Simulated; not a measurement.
The system is ZnS (Wurtzite-2H).

```
CELL_PARAMETERS angstrom
3.81100 0.00000 0.00000
-1.90550 3.30042 0.00000
0.00000 0.00000 6.23400
ATOMIC_POSITIONS crystal
Zn 0.66667 0.33333 0.50000
Zn 0.33333 0.66667 0.00000
S 0.66667 0.33333 0.88500
S 0.33333 0.66667 0.38500
```

Base run:

| Item | Value |
| --- | --- |
| Program | unnamed code |
| Functional | r2SCAN |
| Potentials or basis | all-electron LAPW, scalar-relativistic |
| Cutoff | 264 eV |
| Density cutoff | 1057 eV |
| Basis error allowed | 0.002 eV/atom |
| k mesh | 8 × 8 × 5 |
| Occupations | fermi-dirac, width 0.05 eV |
| Spin | no spin polarisation |

Its results: band gap on the k mesh 2.83 eV, direct; pressure 0.2 GPa; largest force 0.318 eV/Å.

Question: After a change of settings the same cell gave: band gap on the k mesh 1.99 eV, direct; pressure -3.9 GPa; largest force 0.295 eV/Å. Which change was it?
A. functional from r2SCAN to PBEsol
B. functional from r2SCAN to PBE
C. functional from r2SCAN to LDA
D. functional from r2SCAN to PBE; basis error allowed from 0.002 eV/atom to 0.001 eV/atom

Answer: C.

r2SCAN gives the wider gap, since meta-GGAs in the generalised Kohn-Sham scheme recover part of the derivative discontinuity.

Not every run made on this cell is shown here.

Wall times with 4 atoms in the input: PBE single point, 26 s; LDA band structure, 31 s; PBE band structure, 32 s; PBEsol band structure, 32 s; r2SCAN band structure, 35 s. They ran on 2 threads of Arm Neoverse V1. Each time covers all that its run computed. The hosts were shared, and the program was a development build.
